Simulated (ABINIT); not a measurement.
A run of ABINIT 10.8.3 (patched build) is set up as follows.

The input run.abi:

```
# Pseudopotentials
pp_dirpath "./"
pseudos "72_Hf_12_2.3_3.0_pbe_n_v1.0.psp8, 16_S_6_1.8_1.9_pbe_n_v1.0.psp8"

# Structure
acell 3*1.0 Angstrom
rprim
     3.6396641800     0.0000000000     0.0000000000
    -1.8198320900     3.1520416411     0.0000000000
     0.0000000000     0.0000000000     6.0555624700
ntypat 2
znucl 72 16
natom 3
typat 1 2 2
xred
     0.0000000000     0.0000000000     0.0000000000
     0.3333333333     0.6666666667     0.2360479500
     0.6666666667     0.3333333333     0.7639520500

# Plane-wave basis
ecut 489.804952 eV

# k points
kptopt 1
ngkpt 6 6 4
nshiftk 1
shiftk 0.0 0.0 0.0

# Exchange and correlation
ixc 41

# Bands and occupations
nband 14
occopt 1

# SCF cycle
nstep 60
diemac 6.0
toldfe 1.0e-7

# Output
iomode 3
prtwf 0
prteig 0
prtebands 0
prtden 1
prtvha 1
prtvclmb 1
prtpot 1
prtelf 1
```

Potentials or basis: SPMS NC PBE v1.0.

Launch:

```console
$ mpirun --bind-to none -np 8 abinit run.abi > log 2>&1
```

Estimate the pressure.

0.5 GPa.

Estimate the band gap on the k mesh.

2.80 eV, indirect (least direct gap 3.66 eV).

Stress tensor (GPa, compression positive):
```
0.37 0.00 0.00
0.00 0.37 0.00
0.00 0.00 0.74
```

Caveat: the potentials were made for another functional, which shifts forces and pressure; spin-orbit coupling is left out, which moves the levels of the heavy elements; this functional lacks dispersion, which binds the layers, so the pressure and a relaxed spacing across them are unreliable.

**The experiment to reproduce.**

From “Stress-Tuned Optical Transitions in Layered 1T-MX2 (M= Hf, Zr, Sn; X= S, Se) Crystals”, 2022, arxiv:2210.12074, for a bulk crystal of HfS2: band gap 1.96 eV (indirect).

Against the measured gap of HfS2, 1.96 eV (indirect; quoted in “Stress-Tuned Optical Transitions in Layered 1T-MX2 (M= Hf, Zr, Sn; X= S, Se) Crystals”, 2022, arxiv:2210.12074), the calculated 2.80 eV is off by +0.84 eV. Spin-orbit coupling on Hf is left out. The value is that of PBE0 on a finite k mesh, which can miss the band edges, without temperature or zero-point motion. The cell is a database's relaxed one, not the measured one, which moves gaps too.

Time and hardware: a run of the PBE0 single point behind this (3 atoms in its input) took 30 min (wall time) on 8 MPI ranks of Intel Xeon 6975P-C (Granite Rapids). The host was shared with other jobs.
